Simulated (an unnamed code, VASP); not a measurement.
# CsH: VASP beside the unnamed code, part 2 of 2

Wanted: the spread between two codes on one cell, functional and k mesh. The cell is taken from a series of runs on this material, whose earlier steps may have relaxed, scaled, displaced or heated it; both programs get it as it stands.

VASP 6.6.1 and the unnamed code.

So far: The structure; VASP: relaxation of cell and atoms, PBEsol, spin-orbit coupling.

## (3) the unnamed code: relaxation of cell and atoms, PBEsol, spin-orbit coupling

Level of this step: the unnamed code beside VASP: Kohn-Sham DFT, plane waves, PBEsol, spin-orbit coupling (unnamed code).

The unnamed code runs on its fully relativistic PAW (standard-fr) files.

The same cell, functional, mesh and smearing now go to the unnamed code, which takes its cutoff from its data sets.

input.yaml

```yaml
crystal:
  lattice:
    - [0.0, 3.19125442, 3.19125442]
    - [3.19125442, 0.0, 3.19125442]
    - [3.19125442, 3.19125442, 0.0]
  atoms:
    - { symbol: Cs, position: [0.0, 0.0, 0.0] }
    - { symbol: H, position: [0.5, 0.5, 0.5] }
kpoints:
  mp_grid: { grid: [6, 6, 6] }
hamiltonian:
  xc: pbesol
  pseudopotentials: { kind: paw_fr }
scf:
  occupations: { method: gaussian, width: 0.02 }
output:
  forces: true
  stress: true
  eigenvalues: true
magnetization:
  noncollinear: true
  spin_orbit: true
relax:
  adjacent_minimum: "off"
  f_tol: 0.005
  max_steps: 60
  cell: { stress_tol: 0.03 }
```

On the command line:

```console
$ dft run input.yaml --threads 4 --pin off --max-ram 8192MiB --backend cpu --events-out ev --progress --plain --runs-dir out
```

Numbers of over 12 decimals in the logs are rounded to 6 here.

Log:

```text
Engine: dft, aarch64-unknown-linux-gnu
Pseudopotentials: kind: paw_fr
Pseudopotential: Cs, paw_fr, valence charge 9, recommended cutoff 420 eV (normal), Cs.paw#standard-fr
Pseudopotential: H, paw_fr, valence charge 1, recommended cutoff 420 eV (normal), H.paw#standard-fr
Functional definition: PBEsol
  exchange = pbesol_x
  correlation = pbesol_c
non-collinear run that drives no moment, with spin-orbit: no starting moment large enough to seed its density (crystal.atoms[].spin), no starting occupations that ask for one, no magnetisation constraint and no magnetic field, so the semilocal B_xc is pinned to zero
Crystal: 2 atoms, lattice volume = 65.000 Å³
Basis set: ecut = 420 eV, 1243 PW (Γ), exchange–correlation on 64×64×64 points (8 copies of the dense FFT grid, shifted against one another)
Bands: 18, of which v1, the nominal top of the filled ones, is band 10 counted from 1 (9 counted from 0)
Symmetry: 48 space group operations + 48 with time reversal
Magnetic group: BNS 225.117 (UNI 1619), of the structure as read, at distance tolerance 4.0e-5 Å
k-points: 16 of 216
Projection manifold: j_resolved (fully-relativistic pseudo-atomic orbitals)
Non-local potential: Cs, projectors of the file, l = 0: 3, l = 1: 4, l = 2: 4, l = 3: 4
Non-local potential: H, projectors of the file, l = 0: 2, l = 1: 2
PAW form: soft (Blöchl's): semilocal exchange-correlation on the pseudo side does not see the compensation charge
PAW frozen core: Cs, regenerated for the run's functional, and the local potential with it (the file was generated under x = pbe(κ = 0.804, μ = 0.219515), c = pbe(β = 0.066725))
PAW one-centre angular grid: Cs, 194 points (default); XC on 64 Gauss nodes
PAW one-centre angular grid: H, 110 points (default); XC on 64 Gauss nodes
Initial density: superposition of atomic densities (chi_scale 0.1, normalization cell, long waves kept (reshape's long-wave potential 0.00 eV rms))
Initial wavefunctions: pseudopotential atomic-orbital guess
Functional: x = pbesol(κ = 0.804, μ = 0.123457), c = pbesol(β = 0.046)
SCF iter   1: F=—  HF=-5606.436173 eV  |F-HF|=—  |Δ(HF+E_count)|=         —  Δρ=3.40e-2  dr2=1.37e0  dr2_m=0.00e0 (ungated)  ethr=3.10e-3  |M|=0.00e0 ∫|m|=0.00e0 μB  |m|>n=0.0e0 m-floor=0.0e0 τ_xc=0.0e0  β_m=0.30  ⟨swp⟩=7.8  Hψ=899  notcnv=0
preconditioner: auto → none  [insulator: Δε(μ)=3.379 eV  Ē_g=11.207 eV  σ=0.020 eV  W_gap=1.00  n_scr=14 (ndim 8)  ℏωp=13.0 eV  f_vac=0.000  D(μ)=0.00/eV (n_scr^D=0)  ε∞_Penn≈2.4]
SCF iter   2: F=—  HF=-5606.040517 eV  |F-HF|=—  |Δ(HF+E_count)|=   3.96e-1  Δρ=1.45e-2  dr2=3.04e-1  dr2_m=0.00e0 (ungated)  ethr=3.10e-3  |M|=0.00e0 ∫|m|=0.00e0 μB  |m|>n=0.0e0 m-floor=0.0e0 τ_xc=0.0e0  β_m=0.43  ⟨swp⟩=2.2  Hψ=270  notcnv=0  defer=46
SCF iter   3: F=—  HF=-5605.957687 eV  |F-HF|=—  |Δ(HF+E_count)|=   8.28e-2  Δρ=3.98e-3  dr2=7.90e-3  dr2_m=0.00e0 (ungated)  ethr=3.04e-3  |M|=0.00e0 ∫|m|=0.00e0 μB  |m|>n=0.0e0 m-floor=0.0e0 τ_xc=0.0e0  β_m=0.68  ⟨swp⟩=2.1  Hψ=263  notcnv=0  defer=48
SCF iter   4: F=—  HF=-5605.963821 eV  |F-HF|=—  |Δ(HF+E_count)|=   6.13e-3  Δρ=5.82e-4  dr2=5.53e-4  dr2_m=0.00e0 (ungated)  ethr=7.90e-5  |M|=0.00e0 ∫|m|=0.00e0 μB  |m|>n=0.0e0 m-floor=0.0e0 τ_xc=0.0e0  β_m=0.79  ⟨swp⟩=3.4  Hψ=316  notcnv=0  defer=48
SCF iter   5: F=—  HF=-5605.963873 eV  |F-HF|=—  |Δ(HF+E_count)|=   5.18e-5  Δρ=5.60e-5  dr2=2.82e-6  dr2_m=0.00e0 (ungated)  ethr=5.53e-6  |M|=0.00e0 ∫|m|=0.00e0 μB  |m|>n=0.0e0 m-floor=0.0e0 τ_xc=0.0e0  β_m=0.74  ⟨swp⟩=2.8  Hψ=217  notcnv=0  defer=48
SCF iter   6: F=—  HF=-5605.963874 eV  |F-HF|=—  |Δ(HF+E_count)|=   1.31e-6  Δρ=1.47e-5  dr2=1.07e-7  dr2_m=0.00e0 (ungated)  ethr=2.82e-8  |M|=0.00e0 ∫|m|=0.00e0 μB  |m|>n=0.0e0 m-floor=0.0e0 τ_xc=0.0e0  β_m=0.87  ⟨swp⟩=2.0  Hψ=198  notcnv=0  defer=48
SCF iter   7: F=-5605.963874 eV  HF=-5605.963874 eV  |F-HF|=5.38e-10  |Δ(HF+E_count)|=   2.41e-7  Δρ=7.62e-7  dr2=2.77e-10  dr2_m=0.00e0 (ungated)  ethr=1.00e-9  |M|=0.00e0 ∫|m|=0.00e0 μB  |m|>n=0.0e0 m-floor=0.0e0 τ_xc=0.0e0  ⟨swp⟩=10.8  Hψ=911  notcnv=0
SCF 1 converged in 7 iterations: F = -5605.963874 eV  dr2 = 2.77e-10
  greatest PAW one-centre occupation: 0.927 electrons in one spin orbital (limit 2), on the Cs atom at site 0 (counted from 0), in its partial waves of l = 0
relax step   1: F+E_penalty+E_count = -5605.96387422 eV  Δ(F+E_penalty+E_count) = +0.000e0 eV  max|allowed force component| = 3.780e-31 eV/Å  Δτ_max = 0.0000 Å  P = -0.556 GPa  Ω = 65.000 Å³  (7 SCF iters, dr2 threshold 1.00e-7 eV, accepted)
[...]
relax step   2: F+E_penalty+E_count = -5605.96900334 eV  Δ(F+E_penalty+E_count) = -5.129e-3 eV  max|allowed force component| = 2.638e-30 eV/Å  Δτ_max = 0.0000 Å  P = -0.321 GPa  Ω = 63.232 Å³  energy of the carried Pulay correction = +2.586e-4 eV  (5 SCF iters, dr2 threshold 2.00e-7 eV, accepted)
[...]
relax step   3: F+E_penalty+E_count = -5605.97148027 eV  Δ(F+E_penalty+E_count) = -2.477e-3 eV  max|allowed force component| = 1.489e-31 eV/Å  Δτ_max = 0.0000 Å  P = +0.030 GPa  Ω = 60.964 Å³  energy of the carried Pulay correction = +6.007e-4 eV  (5 SCF iters, dr2 threshold 2.00e-7 eV, accepted)
[...]
relax step   4: F+E_penalty+E_count = -5605.97097284 eV  Δ(F+E_penalty+E_count) = +5.074e-4 eV  max|allowed force component| = 4.273e-31 eV/Å  Δτ_max = 0.0000 Å  P = +0.023 GPa  Ω = 60.964 Å³  stress off target by 2.32e-2 GPa  SCF on the basis re-selected at this cell (its energy is not comparable with the rows above)  (5 SCF iters)
basis re-selected at this cell: Δ(F+E_penalty+E_count) = +5.074e-4 eV, ΔP = -0.006 GPa vs the last step (what re-selecting the basis moved, of the pressure what is left beyond the Pulay correction that the steps carried, after the strain that the cell walked since its last selection, with what the two solves' SCF thresholds leave and, on support functions, any second-order correction that the steps lacked; it is no measure of the basis error at this ecutwfc). The dense FFT grid was sized anew with the basis: this SCF ran on 30×30×30 points, the steps before it on 32×32×32, so part of this shift can come from that change (see relax.cell in the input reference). [rest of the remark cut]
SCF converged after 5 iterations
Magnetization: |M| = 0.0000 μB,  M = (+0.0000, +0.0000, +0.0000) μB
Absolute magnetization: 0.0000 μB (∫|m|)
  site 0: m = (+0.0000, +0.0000, +0.0000) μB, |m| = 0.0000 μB  (R = 1.29 Å)
  site 1: m = (+0.0000, +0.0000, +0.0000) μB, |m| = 0.0000 μB  (R = 1.29 Å)
Free energy (F): -5605.970973 eV
Harris-Foulkes:  -5605.970973 eV  (|F-HF|=0.00e0)
Internal energy: -5605.970973 eV  (E = F + TS)
E sigma→0 (E₀):  -5605.970973 eV
Fermi energy:    4.759867 eV
--- Per-component energies (eV) ---
  E_band       = -56.710686
  E_kinetic    = 155.578787
  E_local      = -252.775916  (includes V_loc(G=0)·N_el)
  E_nonlocal   = 32.350208
  E_hartree    = 84.210350
  E_xc         = -181.646006
  E_vxc        = -137.798362  (∫ρ·V_xc dr)
  E_paw        = -4987.966315  (= ΣΔE_a)
  E_vpaw       = -22.485034  (= ΣTr[D̂ρ^β])
  E_aug_tail   = -0.001055  (compensation charges beyond the density's cutoff)
  E_ewald      = -455.865899
  E_core_change = 0.144873  (= ΣΔE_core)
  E_smearing   = -0.000000  (= −TS)
  E_closure    = 0.000000  (closes the sum)
  Σ components = -5605.970973   (vs F -5605.970973, Δ=0.00e0)
--- Forces (eV/Å), atoms counted from 1 ---
  atom   1  Cs    -0.00000000    -0.00000000     0.00000000
  atom   2  H      0.00000000     0.00000000    -0.00000000
  max |Σ_I F_I| component: 1.97e-31 eV/Å
--- Stress (GPa, compression-positive) ---
        0.023177      -0.000000      -0.000000
       -0.000000       0.023177       0.000000
       -0.000000       0.000000       0.023177
  P = ⅓ Tr σ = 0.0232 GPa (0.232 kbar)
--- Band table (eV; the first three rows and the last of 16) ---
  k-point 0: bands = [... 6 lower, -3.5814, -3.5814, 1.8168, 1.8168, 8.8349, 8.8349, 8.8349, 8.8349, ... 4 higher]
  k-point 1: bands = [... 6 lower, -3.6124, -3.6124, 2.2755, 2.2755, 7.9665, 7.9665, 8.9711, 8.9711, ... 4 higher]
  k-point 2: bands = [... 6 lower, -3.6728, -3.6728, 3.1869, 3.1869, 6.5154, 6.5154, 8.5990, 8.5990, ... 4 higher]
  k-point 15: bands = [... 6 lower, -4.0397, -4.0397, 2.7345, 2.7345, 7.2045, 7.2045, 8.5218, 8.5218, ... 4 higher]
--- Relaxed structure (3 steps of the walk, 3 accepted, 1 SCFs on fresh bases) ---
  F+E_penalty+E_count = -5605.97097284 eV   max|allowed force component| = 4.273e-31 eV/Å   (the final SCF, on the basis selected at the relaxed cell)
  cell:  # Å, volume = 60.9645 Å³
    - [0, 3.123793, 3.123793]
    - [3.123793, 0, 3.123793]
    - [3.123793, 3.123793, 0]
  atoms:
    - { symbol: Cs, position: [0, 0, 0] }
    - { symbol: H, position: [0.5, 0.5, 0.5] }
```

Elapsed: 3.9 s, on 4 threads of Arm Neoverse V2, shared host; peak memory 0.49 GiB.

## (4) Differences

Known differences besides the potentials themselves: spin-orbit coupling enters by fully relativistic files in the unnamed code and inside the spheres in VASP; the cutoff is 420 eV in the unnamed code and 600 eV in VASP; the unnamed code makes its cores anew for this functional, VASP keeps those of its PBE data sets; the unnamed code adds a Pulay correction to the stress that steers its cell, VASP none. Total energies have different zeros and are not compared.

Compared:

| quantity | unnamed code | VASP | difference |
| --- | --- | --- | --- |
| volume (Å³) | 60.96 | 61.54 | -0.94 % |
| edge a after relaxation, in the typed setting (Å) | 4.418 | 4.432 | -0.31 % |

## (5) Results

```json
{
  "difference in volume (relaxation of cell and atoms, PBEsol, spin-orbit coupling)": "-0.94 %"
}
```

**Reading.** The difference in volume is -0.94 % (relaxation of cell and atoms, PBEsol, spin-orbit coupling), within the 1.2 % picked in this series as the mark of a large difference, as far as the stopping tolerances let one tell. Such differences can come from data sets, numerical settings and the points named under the comparisons, not from the functional's error against experiment.

[Lines on the potential files, build, host, timing and source positions are cut from VASP's logs without a mark.]

[Logs are printed without paths, hosts, clocks, repeated set-up lines and the standing remarks that a program may print on its own settings, such as how far it seeks lower states.]

[Hosts, paths, dates, database ids (printed as entryN), source tags and the programs' standing remarks are cut or masked in the printed files.]

[VASP runs that did not converge can be left out without a line of their own.]
